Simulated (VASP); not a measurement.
Write the native input for VASP 6.6.1 that does the following.

| Quantity | Value |
| --- | --- |
| Task | single point |
| Functional | PBEsol |
| Potentials or basis | VASP PAW PBE potentials, release 64 (V_sv, O) |
| Cutoff | 520 eV |
| k mesh | 10 × 10 × 6 |
| Occupations | gaussian, width 0.02 eV |
| Spin | collinear spin, ferromagnetic start |
| Starting moments | [2.0, 0.0, 0.0] μB |
| Further INCAR settings | ALGO = Normal; EDIFF = 1e-07; NBANDS = 24 |

The structure of VO2 lies in POSCAR:

```
VO2
1.0
    2.5120750000     -1.5335970000      0.0000000000
    2.5120750000      1.5335970000      0.0000000000
   -1.5529080000      0.0000000000      4.8032290000
V O
1 2
Direct
    0.0000000000      0.0000000000      0.0000000000
    0.2616710000      0.2616710000      0.7989200000
    0.7383290000      0.7383290000      0.2010800000
```

The cell comes from a database or a generator and needn't be the stable form of this composition.

These files were run (other wordings do the same):

INCAR

```
PREC     = Accurate       # precision mode
ENCUT    = 520            # plane-wave cutoff, eV
EDIFF    = 1E-7           # SCF threshold, eV
ISMEAR   = 0              # smearing method
SIGMA    = 0.02           # smearing width, eV
LREAL    = False          # projectors in reciprocal space
LASPH    = True           # aspherical terms in the spheres
NELM     = 120            # most SCF steps
ALGO     = Normal         # electronic algorithm
ISIF     = 2              # what is computed and relaxed
LWAVE    = False          # write WAVECAR
LCHARG   = False          # write CHGCAR
ISPIN    = 2              # spin polarisation
MAGMOM   = 2 0 0          # initial moments
LORBIT   = 11             # projections on sites
LMAXMIX  = 4              # l up to which the mixer works
GGA      = PS             # functional
NBANDS   = 24             # bands
```

KPOINTS

```
regular mesh
0
Gamma
  10 10 6
```

Potentials or basis: VASP PAW PBE potentials, release 64 (V_sv, O).

Launch:

```sh
$ cat potpaw_PBE.64/V_sv/POTCAR potpaw_PBE.64/O/POTCAR > POTCAR
$ mpirun -np 1 vasp_std > vasp.out
```

Results of the run:

```json
{"Pressure": "-12.5 GPa", "Largest force": "0.743 eV/Å", "Band gap on the k mesh": "none (metal or under the smearing width)", "Net moment": "1.00 μB per cell", "Site moments": "V +1.03; O -0.04 μB", "Valence electrons inside the program's atomic spheres": "V 11.46; O 4.97"}
```

Caveat: the PAW data sets were made with another functional, which shifts forces and pressure a little; semilocal functionals often make such compounds metallic where correlation or magnetic order opens a gap, which also shifts bond lengths.

Wall time 4.1 min on 1 thread of Intel(R) Xeon(R) Platinum 8259CL CPU @ 2.50GHz (Skylake/Cascade Lake), on a shared host, peak memory 0.33 GiB.
